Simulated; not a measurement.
## Deforming CsCl

```xyz
2
Lattice="0.0000 3.5100 3.5100 3.5100 0.0000 3.5100 3.5100 3.5100 0.0000" Properties=species:S:1:pos:R:3 pbc="T T T"
Cs    0.0000    0.0000    0.0000
Cl    3.5100    3.5100    3.5100
```

Atoms are numbered in the order listed.

The cell is COD entry 9008620, as deposited and not checked against the literature; nothing was relaxed.

No spin–orbit coupling, which matters for the heavy atoms here.

The calculation used DFT, LDA, all-electron LAPW, scalar-relativistic.

Numerical set-up: a Γ-centred 6×6×6 k mesh, Fermi–Dirac smearing of 0.02 eV, basis error target 0.5 meV/atom, no spin polarisation.

The unchanged cell is at -1.73 GPa.

x, y and z are the Cartesian axes of the cell as listed; fractional coordinates follow a strain, and an engineering shear is twice the off-diagonal strain component.

**Question.** One change gave: energy change under 1 meV/atom; stress change (xx, yy, zz, yz, xz, xy) 0.00, 0.00, 0.00, 0.09, 0.09, 0.09 GPa, compression positive; gap on the k mesh 4.48 → 4.47 eV. Which change was it?
A. equal xy, yz and zx engineering shear strains of +1 %
B. equal xy, yz and zx engineering shear strains of +2 %
C. equal xy, yz and zx engineering shear strains of -1 %
D. equal xy, yz and zx engineering shear strains of -2 %

**Answer.** D. For equal xy, yz and zx engineering shear strains of -1 %: energy change under 1 meV/atom; stress change (xx, yy, zz, yz, xz, xy) 0.00, 0.00, 0.00, 0.05, 0.05, 0.05 GPa, compression positive; gap on the k mesh 4.48 → 4.47 eV. For equal xy, yz and zx engineering shear strains of +1 %: energy change under 1 meV/atom; stress change (xx, yy, zz, yz, xz, xy) 0.00, 0.00, 0.00, -0.05, -0.05, -0.05 GPa, compression positive; gap on the k mesh 4.48 → 4.47 eV. For equal xy, yz and zx engineering shear strains of +2 %: energy change under 1 meV/atom; stress change (xx, yy, zz, yz, xz, xy) 0.00, 0.00, 0.00, -0.10, -0.10, -0.10 GPa, compression positive; gap on the k mesh 4.48 → 4.47 eV.

Cost: 5 timed runs behind this (inputs of 2 atoms) took 8.3 to 11 s of wall time each (median 8.9 s), on one thread of Arm Neoverse V1 or Arm Neoverse V2. Launch command: `dft run input.yaml --threads 1 --pin off --max-ram 3072MiB --backend cpu --events-out ev --progress --plain --runs-dir out`. The hosts were shared, so the times are rough. The program was a development build.
